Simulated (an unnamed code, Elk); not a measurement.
**Band table of Lu**

```
Lu
1.0
     3.50990    0.00000    0.00000
    -1.75495    3.03966    0.00000
     0.00000    0.00000    5.56660
Lu
2
Direct
  0.33333 0.66667 0.25000
  0.66667 0.33333 0.75000
```

Atom numbers follow the list: Lu1, Lu2.

The cell is COD entry 1538083, as deposited and not checked against the literature; nothing was relaxed.

Spin–orbit coupling is left out, though it moves levels of the heavy atoms by tenths of an eV or more.

Method: DFT, PBE, all-electron APW+lo, Dirac cores, scalar-relativistic bands (Elk 11.2.3 with local patches).

Numerical set-up: a Γ-centred 11×11×6 k mesh, Fermi–Dirac smearing of 0.0544 eV, R·Kmax = 8 on the mean sphere radius, lmax = 10, no spin polarisation; the unnamed code's LAPW agrees with Elk's plain run of this crystal in finding no gap (where the two part, Elk's levels and gaps are left out).

Path points, in fractions of the reciprocal vectors: Γ (0.000, 0.000, 0.000), M (0.500, 0.000, 0.000), K (0.333, 0.333, 0.000), A (0.000, 0.000, 0.500), L (0.500, 0.000, 0.500), H (0.333, 0.333, 0.500). Levels in eV from the Fermi level; bands 9 to 34, counted from the lowest band of the run. The gap is zero.

```
# k(1/Å) point b9 b10 b11 b12 b13 b14 b15 b16 b17 b18 b19 b20 b21 b22 b23 b24 b25 b26 b27 b28 b29 b30 b31 b32 b33 b34
0.000 Γ -5.99 -4.99 -4.99 -4.98 -4.95 -4.95 -4.95 -4.95 -4.94 -4.94 -4.93 -4.90 -4.90 -4.89 -4.88 -2.42 0.50 2.20 2.20 2.47 2.89 2.89 3.50 3.50 5.69 5.69
0.069 - -5.96 -4.99 -4.98 -4.98 -4.95 -4.95 -4.95 -4.95 -4.94 -4.94 -4.93 -4.91 -4.90 -4.89 -4.88 -2.39 0.48 2.10 2.23 2.56 2.86 2.92 3.45 3.47 5.72 5.75
0.138 - -5.88 -4.99 -4.98 -4.98 -4.95 -4.95 -4.95 -4.95 -4.94 -4.94 -4.93 -4.91 -4.91 -4.89 -4.89 -2.31 0.43 1.89 2.30 2.68 2.77 2.99 3.33 3.39 5.78 5.91
0.207 - -5.75 -4.99 -4.98 -4.97 -4.96 -4.95 -4.95 -4.95 -4.94 -4.93 -4.93 -4.91 -4.91 -4.89 -4.89 -2.17 0.35 1.66 2.43 2.57 2.87 3.11 3.16 3.27 5.88 6.15
0.276 - -5.57 -4.99 -4.98 -4.97 -4.96 -4.96 -4.95 -4.95 -4.94 -4.93 -4.92 -4.91 -4.91 -4.90 -4.89 -1.99 0.24 1.40 2.38 2.60 2.96 3.04 3.12 3.28 5.99 6.44
0.345 - -5.35 -4.99 -4.97 -4.97 -4.96 -4.96 -4.95 -4.95 -4.93 -4.93 -4.92 -4.92 -4.92 -4.90 -4.89 -1.78 0.12 1.14 2.16 2.75 2.82 2.96 3.22 3.49 6.10 6.77
0.413 - -5.09 -4.99 -4.97 -4.96 -4.96 -4.96 -4.95 -4.94 -4.93 -4.93 -4.92 -4.92 -4.92 -4.91 -4.89 -1.54 -0.02 0.88 1.95 2.54 2.79 3.09 3.43 3.74 6.21 7.11
0.482 - -4.99 -4.97 -4.97 -4.96 -4.95 -4.95 -4.94 -4.93 -4.93 -4.93 -4.92 -4.92 -4.92 -4.89 -4.77 -1.30 -0.16 0.64 1.77 2.34 2.63 3.40 3.67 4.03 6.31 7.47
0.551 - -4.99 -4.97 -4.96 -4.96 -4.96 -4.95 -4.94 -4.93 -4.93 -4.93 -4.93 -4.92 -4.91 -4.89 -4.45 -1.09 -0.29 0.43 1.65 2.15 2.48 3.75 3.93 4.35 6.39 7.32
0.620 - -4.99 -4.97 -4.96 -4.95 -4.95 -4.94 -4.94 -4.94 -4.93 -4.93 -4.93 -4.92 -4.91 -4.89 -4.09 -0.95 -0.42 0.25 1.61 1.99 2.34 4.13 4.21 4.69 6.46 7.14
0.689 - -4.99 -4.97 -4.96 -4.95 -4.95 -4.94 -4.94 -4.94 -4.93 -4.93 -4.93 -4.92 -4.91 -4.89 -3.72 -0.90 -0.53 0.10 1.67 1.84 2.22 4.52 4.55 5.04 6.52 6.98
0.758 - -4.99 -4.98 -4.96 -4.95 -4.95 -4.95 -4.94 -4.93 -4.93 -4.93 -4.93 -4.91 -4.91 -4.89 -3.35 -0.94 -0.63 -0.03 1.72 1.81 2.11 4.86 4.99 5.39 6.56 6.89
0.827 - -4.99 -4.98 -4.96 -4.96 -4.95 -4.95 -4.94 -4.93 -4.93 -4.93 -4.92 -4.91 -4.91 -4.89 -3.00 -1.05 -0.71 -0.15 1.63 1.99 2.03 5.23 5.43 5.72 6.59 6.88
0.896 - -4.99 -4.98 -4.96 -4.96 -4.95 -4.95 -4.94 -4.93 -4.92 -4.92 -4.92 -4.91 -4.91 -4.89 -2.67 -1.18 -0.77 -0.24 1.56 1.97 2.15 5.65 5.83 6.05 6.61 6.99
0.965 - -5.00 -4.98 -4.96 -4.96 -4.95 -4.95 -4.94 -4.93 -4.92 -4.92 -4.92 -4.92 -4.91 -4.89 -2.42 -1.31 -0.81 -0.31 1.52 1.94 2.25 6.07 6.10 6.38 6.62 7.19
1.034 M -5.00 -4.98 -4.96 -4.96 -4.95 -4.95 -4.94 -4.93 -4.92 -4.92 -4.92 -4.92 -4.91 -4.89 -2.32 -1.37 -0.82 -0.33 1.50 1.93 2.28 6.15 6.39 6.56 6.63 7.03
1.100 - -4.99 -4.98 -4.97 -4.96 -4.95 -4.95 -4.94 -4.93 -4.92 -4.92 -4.92 -4.92 -4.91 -4.89 -2.30 -1.34 -0.81 -0.34 1.50 1.90 2.29 6.13 6.16 6.60 6.79 7.01
1.166 - -4.99 -4.98 -4.97 -4.96 -4.95 -4.95 -4.94 -4.93 -4.92 -4.92 -4.92 -4.92 -4.91 -4.89 -2.23 -1.28 -0.80 -0.36 1.49 1.83 2.30 5.88 6.07 6.52 6.89 6.93
1.232 - -4.99 -4.98 -4.97 -4.96 -4.95 -4.95 -4.94 -4.94 -4.92 -4.92 -4.92 -4.91 -4.91 -4.90 -2.11 -1.18 -0.77 -0.39 1.46 1.73 2.33 5.65 5.92 6.42 6.60 6.80
1.299 - -4.99 -4.98 -4.97 -4.96 -4.95 -4.94 -4.94 -4.94 -4.92 -4.91 -4.91 -4.91 -4.91 -4.90 -1.96 -1.06 -0.73 -0.44 1.43 1.61 2.37 5.48 5.65 6.31 6.38 6.56
1.365 - -4.98 -4.98 -4.98 -4.97 -4.95 -4.94 -4.94 -4.94 -4.91 -4.91 -4.91 -4.91 -4.90 -4.90 -1.78 -0.93 -0.69 -0.49 1.40 1.49 2.41 5.33 5.36 6.21 6.24 6.27
1.431 - -4.98 -4.98 -4.98 -4.97 -4.95 -4.95 -4.94 -4.94 -4.91 -4.91 -4.91 -4.91 -4.91 -4.90 -1.58 -0.82 -0.65 -0.54 1.36 1.38 2.47 5.04 5.30 5.95 6.12 6.12
1.498 - -4.98 -4.98 -4.97 -4.97 -4.95 -4.95 -4.94 -4.94 -4.92 -4.91 -4.91 -4.91 -4.91 -4.91 -1.37 -0.77 -0.62 -0.59 1.30 1.32 2.52 4.87 5.27 5.67 5.98 6.06
1.564 - -4.98 -4.98 -4.98 -4.97 -4.95 -4.95 -4.94 -4.94 -4.92 -4.91 -4.91 -4.91 -4.91 -4.91 -1.16 -0.81 -0.61 -0.60 1.26 1.28 2.57 4.83 5.16 5.56 5.83 6.03
1.630 K -4.98 -4.98 -4.98 -4.96 -4.95 -4.95 -4.94 -4.94 -4.92 -4.91 -4.91 -4.91 -4.91 -4.91 -0.96 -0.96 -0.61 -0.59 1.26 1.26 2.59 4.95 4.95 5.67 5.67 6.02
1.697 - -4.98 -4.98 -4.98 -4.96 -4.96 -4.95 -4.94 -4.94 -4.92 -4.91 -4.91 -4.91 -4.91 -4.91 -1.19 -0.78 -0.61 -0.60 1.24 1.30 2.56 4.80 5.20 5.51 5.88 6.03
1.763 - -4.98 -4.98 -4.97 -4.97 -4.96 -4.95 -4.94 -4.93 -4.92 -4.91 -4.91 -4.91 -4.91 -4.91 -1.49 -0.62 -0.61 -0.59 1.24 1.39 2.45 4.74 5.22 5.69 6.06 6.17
1.829 - -4.98 -4.97 -4.97 -4.97 -4.97 -4.95 -4.94 -4.93 -4.92 -4.91 -4.91 -4.91 -4.91 -4.91 -1.84 -0.61 -0.55 -0.50 1.26 1.50 2.26 4.78 5.02 6.09 6.18 6.52
1.895 - -4.98 -4.97 -4.97 -4.97 -4.97 -4.95 -4.93 -4.93 -4.92 -4.92 -4.91 -4.91 -4.91 -4.91 -2.22 -0.61 -0.49 -0.40 1.29 1.64 2.03 4.81 4.87 6.13 6.62 6.86
1.962 - -4.97 -4.97 -4.97 -4.97 -4.97 -4.95 -4.93 -4.93 -4.92 -4.92 -4.92 -4.91 -4.91 -4.91 -2.62 -0.59 -0.40 -0.35 1.36 1.79 1.80 4.58 4.93 6.16 6.42 7.07
2.028 - -4.97 -4.97 -4.97 -4.97 -4.97 -4.95 -4.93 -4.93 -4.93 -4.92 -4.92 -4.91 -4.91 -4.91 -3.03 -0.56 -0.35 -0.28 1.45 1.60 1.96 4.36 4.90 6.05 6.20 7.04
2.094 - -4.98 -4.97 -4.97 -4.97 -4.96 -4.95 -4.94 -4.93 -4.93 -4.92 -4.92 -4.92 -4.91 -4.91 -3.43 -0.50 -0.43 -0.14 1.48 1.57 2.13 4.15 4.72 5.65 6.21 7.02
2.161 - -4.98 -4.97 -4.97 -4.96 -4.96 -4.94 -4.94 -4.94 -4.93 -4.93 -4.92 -4.92 -4.91 -4.90 -3.82 -0.59 -0.42 0.03 1.45 1.71 2.30 3.95 4.42 5.24 6.22 7.09
2.227 - -4.98 -4.97 -4.97 -4.96 -4.95 -4.95 -4.94 -4.93 -4.93 -4.93 -4.92 -4.91 -4.91 -4.90 -4.19 -0.80 -0.33 0.23 1.51 1.88 2.46 3.75 4.06 4.84 6.22 7.23
2.293 - -4.98 -4.97 -4.97 -4.96 -4.96 -4.95 -4.94 -4.93 -4.93 -4.93 -4.93 -4.92 -4.91 -4.90 -4.53 -1.06 -0.22 0.44 1.64 2.07 2.62 3.57 3.71 4.46 6.19 7.39
2.360 - -4.98 -4.97 -4.97 -4.97 -4.96 -4.95 -4.94 -4.94 -4.93 -4.93 -4.92 -4.92 -4.91 -4.90 -4.84 -1.32 -0.10 0.68 1.80 2.28 2.76 3.37 3.39 4.10 6.15 7.51
2.426 - -5.15 -4.99 -4.97 -4.96 -4.96 -4.96 -4.95 -4.94 -4.93 -4.93 -4.92 -4.92 -4.92 -4.90 -4.90 -1.58 0.02 0.93 2.00 2.50 2.91 3.07 3.24 3.79 6.09 7.12
2.492 - -5.40 -4.99 -4.97 -4.97 -4.96 -4.96 -4.95 -4.95 -4.93 -4.93 -4.92 -4.92 -4.91 -4.90 -4.90 -1.82 0.14 1.18 2.20 2.73 2.81 3.04 3.09 3.51 6.02 6.76
2.558 - -5.60 -4.99 -4.98 -4.97 -4.96 -4.96 -4.95 -4.95 -4.94 -4.93 -4.92 -4.91 -4.91 -4.90 -4.89 -2.02 0.26 1.44 2.40 2.61 2.95 2.96 3.17 3.28 5.94 6.42
2.625 - -5.77 -4.99 -4.98 -4.97 -4.96 -4.95 -4.95 -4.95 -4.94 -4.94 -4.93 -4.91 -4.91 -4.89 -4.89 -2.19 0.36 1.68 2.41 2.62 2.82 3.11 3.17 3.30 5.85 6.13
2.691 - -5.89 -4.99 -4.98 -4.98 -4.95 -4.95 -4.95 -4.95 -4.94 -4.94 -4.93 -4.91 -4.91 -4.89 -4.89 -2.31 0.44 1.91 2.30 2.69 2.76 2.99 3.34 3.40 5.77 5.90
2.757 - -5.96 -4.99 -4.98 -4.98 -4.95 -4.95 -4.95 -4.95 -4.94 -4.94 -4.93 -4.91 -4.90 -4.89 -4.88 -2.39 0.48 2.10 2.23 2.55 2.86 2.92 3.46 3.47 5.71 5.75
2.824 Γ -5.99 -4.99 -4.99 -4.98 -4.95 -4.95 -4.95 -4.95 -4.94 -4.94 -4.93 -4.90 -4.90 -4.89 -4.88 -2.42 0.50 2.20 2.20 2.47 2.89 2.89 3.50 3.50 5.69 5.69
2.886 - -5.96 -4.99 -4.98 -4.98 -4.96 -4.96 -4.94 -4.94 -4.94 -4.94 -4.93 -4.90 -4.90 -4.89 -4.88 -2.45 0.50 2.19 2.19 2.45 2.87 2.87 3.54 3.54 5.70 5.70
2.949 - -5.90 -4.99 -4.98 -4.98 -4.96 -4.96 -4.94 -4.94 -4.94 -4.94 -4.93 -4.90 -4.90 -4.89 -4.88 -2.54 0.49 2.15 2.15 2.38 2.82 2.82 3.65 3.65 5.73 5.73
3.012 - -5.79 -5.00 -4.98 -4.98 -4.96 -4.96 -4.95 -4.95 -4.93 -4.93 -4.93 -4.90 -4.90 -4.89 -4.88 -2.69 0.49 2.11 2.11 2.26 2.73 2.73 3.81 3.81 5.77 5.77
3.074 - -5.64 -5.00 -4.98 -4.97 -4.97 -4.97 -4.95 -4.95 -4.93 -4.92 -4.92 -4.90 -4.90 -4.89 -4.88 -2.90 0.52 2.07 2.07 2.12 2.63 2.63 4.02 4.02 5.79 5.79
3.137 - -5.45 -5.00 -4.99 -4.97 -4.97 -4.97 -4.95 -4.95 -4.94 -4.92 -4.92 -4.90 -4.90 -4.89 -4.88 -3.15 0.58 1.94 2.04 2.04 2.51 2.51 4.25 4.25 5.78 5.78
3.200 - -5.23 -5.00 -4.99 -4.97 -4.97 -4.96 -4.96 -4.96 -4.94 -4.91 -4.91 -4.90 -4.90 -4.89 -4.88 -3.44 0.67 1.75 2.04 2.04 2.40 2.40 4.51 4.51 5.72 5.72
3.263 - -5.01 -4.99 -4.97 -4.97 -4.96 -4.96 -4.96 -4.96 -4.94 -4.91 -4.91 -4.90 -4.90 -4.89 -4.88 -3.75 0.80 1.54 2.05 2.05 2.30 2.30 4.76 4.76 5.61 5.61
3.325 - -5.00 -4.99 -4.97 -4.97 -4.97 -4.97 -4.95 -4.94 -4.90 -4.90 -4.90 -4.90 -4.89 -4.89 -4.69 -4.07 0.96 1.34 2.08 2.08 2.21 2.21 5.01 5.01 5.45 5.45
3.388 A -5.00 -5.00 -4.97 -4.97 -4.97 -4.97 -4.95 -4.95 -4.90 -4.90 -4.90 -4.90 -4.89 -4.89 -4.38 -4.38 1.14 1.14 2.13 2.13 2.13 2.13 5.24 5.24 5.24 5.24
3.457 - -5.00 -5.00 -4.97 -4.97 -4.97 -4.97 -4.95 -4.95 -4.90 -4.90 -4.90 -4.90 -4.89 -4.89 -4.36 -4.36 1.13 1.13 2.11 2.11 2.15 2.15 5.24 5.24 5.24 5.24
3.526 - -5.00 -5.00 -4.97 -4.97 -4.97 -4.97 -4.95 -4.95 -4.90 -4.90 -4.90 -4.90 -4.89 -4.89 -4.29 -4.29 1.09 1.09 2.05 2.05 2.21 2.21 5.22 5.22 5.24 5.24
3.595 - -4.99 -4.99 -4.97 -4.97 -4.96 -4.96 -4.94 -4.94 -4.90 -4.90 -4.90 -4.90 -4.89 -4.89 -4.17 -4.17 1.03 1.03 1.96 1.96 2.30 2.30 5.19 5.19 5.23 5.23
3.664 - -4.99 -4.99 -4.97 -4.97 -4.96 -4.96 -4.94 -4.94 -4.91 -4.91 -4.90 -4.90 -4.90 -4.90 -4.01 -4.01 0.94 0.94 1.85 1.85 2.43 2.43 5.16 5.16 5.24 5.24
3.733 - -4.99 -4.99 -4.97 -4.97 -4.96 -4.96 -4.94 -4.94 -4.91 -4.91 -4.91 -4.91 -4.90 -4.90 -3.82 -3.82 0.83 0.83 1.74 1.74 2.58 2.58 5.13 5.13 5.24 5.24
3.801 - -4.98 -4.98 -4.97 -4.97 -4.96 -4.96 -4.94 -4.94 -4.91 -4.91 -4.91 -4.91 -4.90 -4.90 -3.60 -3.60 0.71 0.71 1.63 1.63 2.74 2.74 5.12 5.12 5.26 5.26
3.870 - -4.98 -4.98 -4.97 -4.97 -4.96 -4.96 -4.94 -4.94 -4.92 -4.92 -4.92 -4.92 -4.90 -4.90 -3.36 -3.36 0.58 0.58 1.53 1.53 2.90 2.90 5.14 5.14 5.28 5.28
3.939 - -4.98 -4.98 -4.96 -4.96 -4.96 -4.96 -4.94 -4.94 -4.92 -4.92 -4.92 -4.92 -4.90 -4.90 -3.11 -3.11 0.45 0.45 1.45 1.45 3.05 3.05 5.21 5.21 5.31 5.31
4.008 - -4.98 -4.98 -4.96 -4.96 -4.96 -4.96 -4.94 -4.94 -4.93 -4.93 -4.92 -4.92 -4.90 -4.90 -2.86 -2.86 0.34 0.34 1.39 1.39 3.17 3.17 5.34 5.34 5.36 5.36
4.077 - -4.98 -4.98 -4.96 -4.96 -4.95 -4.95 -4.94 -4.94 -4.93 -4.93 -4.92 -4.92 -4.90 -4.90 -2.63 -2.63 0.24 0.24 1.36 1.36 3.26 3.26 5.43 5.43 5.51 5.51
4.146 - -4.98 -4.98 -4.96 -4.96 -4.95 -4.95 -4.94 -4.94 -4.93 -4.93 -4.92 -4.92 -4.91 -4.91 -2.43 -2.43 0.17 0.17 1.33 1.33 3.32 3.32 5.54 5.54 5.73 5.73
4.215 - -4.98 -4.98 -4.96 -4.96 -4.95 -4.95 -4.94 -4.94 -4.93 -4.93 -4.91 -4.91 -4.91 -4.91 -2.27 -2.27 0.12 0.12 1.32 1.32 3.35 3.35 5.68 5.68 5.97 5.97
4.284 - -4.98 -4.98 -4.96 -4.96 -4.95 -4.95 -4.94 -4.94 -4.93 -4.93 -4.91 -4.91 -4.91 -4.91 -2.16 -2.16 0.09 0.09 1.32 1.32 3.37 3.37 5.87 5.87 6.18 6.18
4.353 - -4.97 -4.97 -4.96 -4.96 -4.95 -4.95 -4.93 -4.93 -4.93 -4.93 -4.91 -4.91 -4.91 -4.91 -2.09 -2.09 0.08 0.08 1.32 1.32 3.37 3.37 6.05 6.05 6.33 6.33
4.422 L -4.97 -4.97 -4.96 -4.96 -4.95 -4.95 -4.93 -4.93 -4.93 -4.93 -4.91 -4.91 -4.91 -4.91 -2.07 -2.07 0.07 0.07 1.32 1.32 3.37 3.37 6.14 6.14 6.38 6.38
4.488 - -4.97 -4.97 -4.96 -4.96 -4.95 -4.95 -4.93 -4.93 -4.93 -4.93 -4.91 -4.91 -4.91 -4.91 -2.04 -2.04 0.08 0.08 1.28 1.28 3.37 3.37 6.06 6.06 6.49 6.49
4.554 - -4.97 -4.97 -4.96 -4.96 -4.95 -4.95 -4.93 -4.93 -4.93 -4.93 -4.91 -4.91 -4.91 -4.91 -1.97 -1.97 0.11 0.11 1.16 1.16 3.36 3.36 5.95 5.95 6.66 6.66
4.620 - -4.97 -4.97 -4.96 -4.96 -4.95 -4.95 -4.94 -4.94 -4.93 -4.93 -4.91 -4.91 -4.91 -4.91 -1.85 -1.85 0.15 0.15 0.99 0.99 3.33 3.33 5.88 5.88 6.79 6.79
4.687 - -4.97 -4.97 -4.96 -4.96 -4.95 -4.95 -4.94 -4.94 -4.93 -4.93 -4.92 -4.92 -4.91 -4.91 -1.69 -1.69 0.19 0.19 0.77 0.77 3.30 3.30 5.82 5.82 6.89 6.89
4.753 - -4.97 -4.97 -4.96 -4.96 -4.95 -4.95 -4.94 -4.94 -4.93 -4.93 -4.92 -4.92 -4.91 -4.91 -1.49 -1.49 0.23 0.23 0.54 0.54 3.26 3.26 5.73 5.73 7.00 7.00
4.819 - -4.97 -4.97 -4.96 -4.96 -4.95 -4.95 -4.95 -4.95 -4.93 -4.93 -4.93 -4.93 -4.91 -4.91 -1.27 -1.27 0.21 0.21 0.36 0.36 3.25 3.25 5.59 5.59 7.16 7.16
4.886 - -4.97 -4.97 -4.96 -4.96 -4.95 -4.95 -4.95 -4.95 -4.93 -4.93 -4.93 -4.93 -4.91 -4.91 -1.02 -1.02 0.00 0.00 0.33 0.33 3.26 3.26 5.44 5.44 7.36 7.36
4.952 - -4.97 -4.97 -4.95 -4.95 -4.95 -4.95 -4.94 -4.94 -4.93 -4.93 -4.93 -4.93 -4.91 -4.91 -0.77 -0.77 -0.24 -0.24 0.34 0.34 3.29 3.29 5.31 5.31 7.57 7.57
5.018 H -4.97 -4.97 -4.95 -4.95 -4.95 -4.95 -4.94 -4.94 -4.94 -4.94 -4.93 -4.93 -4.91 -4.91 -0.57 -0.57 -0.44 -0.44 0.34 0.34 3.31 3.31 5.26 5.26 7.70 7.70
5.085 - -4.97 -4.97 -4.95 -4.95 -4.95 -4.95 -4.94 -4.94 -4.93 -4.93 -4.93 -4.93 -4.91 -4.91 -0.76 -0.76 -0.26 -0.26 0.35 0.35 3.28 3.28 5.31 5.31 7.56 7.56
5.151 - -4.97 -4.97 -4.96 -4.96 -4.95 -4.95 -4.94 -4.94 -4.93 -4.93 -4.93 -4.93 -4.91 -4.91 -1.01 -1.01 -0.07 -0.07 0.39 0.39 3.21 3.21 5.45 5.45 7.34 7.34
5.217 - -4.97 -4.97 -4.96 -4.96 -4.95 -4.95 -4.94 -4.94 -4.93 -4.93 -4.93 -4.93 -4.91 -4.91 -1.27 -1.27 0.04 0.04 0.51 0.51 3.12 3.12 5.61 5.61 7.10 7.10
5.283 - -4.97 -4.97 -4.96 -4.96 -4.95 -4.95 -4.94 -4.94 -4.93 -4.93 -4.92 -4.92 -4.91 -4.91 -1.52 -1.52 0.09 0.09 0.68 0.68 3.05 3.05 5.69 5.69 6.88 6.88
5.350 - -4.97 -4.97 -4.96 -4.96 -4.95 -4.95 -4.94 -4.94 -4.93 -4.93 -4.92 -4.92 -4.91 -4.91 -1.79 -1.79 0.13 0.13 0.84 0.84 3.00 3.00 5.64 5.64 6.67 6.67
5.416 - -4.97 -4.97 -4.96 -4.96 -4.95 -4.95 -4.94 -4.94 -4.93 -4.93 -4.92 -4.92 -4.91 -4.91 -2.06 -2.06 0.18 0.18 0.99 0.99 2.99 2.99 5.49 5.49 6.45 6.45
5.482 - -4.97 -4.97 -4.96 -4.96 -4.95 -4.95 -4.94 -4.94 -4.93 -4.93 -4.92 -4.92 -4.91 -4.91 -2.33 -2.33 0.24 0.24 1.11 1.11 3.01 3.01 5.30 5.30 6.23 6.23
5.549 - -4.97 -4.97 -4.96 -4.96 -4.95 -4.95 -4.94 -4.94 -4.93 -4.93 -4.92 -4.92 -4.91 -4.91 -2.61 -2.61 0.32 0.32 1.21 1.21 3.03 3.03 5.12 5.12 6.02 6.02
5.615 - -4.98 -4.98 -4.97 -4.97 -4.95 -4.95 -4.94 -4.94 -4.93 -4.93 -4.92 -4.92 -4.91 -4.91 -2.89 -2.89 0.41 0.41 1.31 1.31 3.01 3.01 4.99 4.99 5.82 5.82
5.681 - -4.98 -4.98 -4.97 -4.97 -4.95 -4.95 -4.94 -4.94 -4.93 -4.93 -4.92 -4.92 -4.90 -4.90 -3.15 -3.15 0.52 0.52 1.41 1.41 2.95 2.95 4.93 4.93 5.65 5.65
5.748 - -4.98 -4.98 -4.97 -4.97 -4.96 -4.96 -4.94 -4.94 -4.92 -4.92 -4.91 -4.91 -4.90 -4.90 -3.41 -3.41 0.63 0.63 1.51 1.51 2.84 2.84 4.94 4.94 5.51 5.51
5.814 - -4.98 -4.98 -4.97 -4.97 -4.96 -4.96 -4.94 -4.94 -4.92 -4.92 -4.91 -4.91 -4.90 -4.90 -3.65 -3.65 0.75 0.75 1.63 1.63 2.69 2.69 4.99 4.99 5.40 5.40
5.880 - -4.99 -4.99 -4.97 -4.97 -4.96 -4.96 -4.94 -4.94 -4.91 -4.91 -4.90 -4.90 -4.90 -4.90 -3.86 -3.86 0.86 0.86 1.75 1.75 2.54 2.54 5.06 5.06 5.32 5.32
5.946 - -4.99 -4.99 -4.97 -4.97 -4.96 -4.96 -4.94 -4.94 -4.91 -4.91 -4.90 -4.90 -4.90 -4.90 -4.04 -4.04 0.95 0.95 1.86 1.86 2.41 2.41 5.13 5.13 5.27 5.27
6.013 - -4.99 -4.99 -4.97 -4.97 -4.96 -4.96 -4.94 -4.94 -4.90 -4.90 -4.90 -4.90 -4.89 -4.89 -4.19 -4.19 1.03 1.03 1.97 1.97 2.29 2.29 5.18 5.18 5.25 5.25
6.079 - -5.00 -5.00 -4.97 -4.97 -4.97 -4.97 -4.95 -4.95 -4.90 -4.90 -4.90 -4.90 -4.89 -4.89 -4.30 -4.30 1.09 1.09 2.06 2.06 2.20 2.20 5.22 5.22 5.24 5.24
6.145 - -5.00 -5.00 -4.97 -4.97 -4.97 -4.97 -4.95 -4.95 -4.90 -4.90 -4.90 -4.90 -4.89 -4.89 -4.36 -4.36 1.13 1.13 2.11 2.11 2.15 2.15 5.24 5.24 5.24 5.24
6.212 A -5.00 -5.00 -4.97 -4.97 -4.97 -4.97 -4.95 -4.95 -4.90 -4.90 -4.90 -4.90 -4.89 -4.89 -4.38 -4.38 1.14 1.14 2.13 2.13 2.13 2.13 5.24 5.24 5.24 5.24
```

Wall times with 2 atoms in the input: unnamed code, 50 s on one thread (processor not recorded). Time covers all that its run computed. Some hosts were shared with other jobs. The unnamed code was a development build.
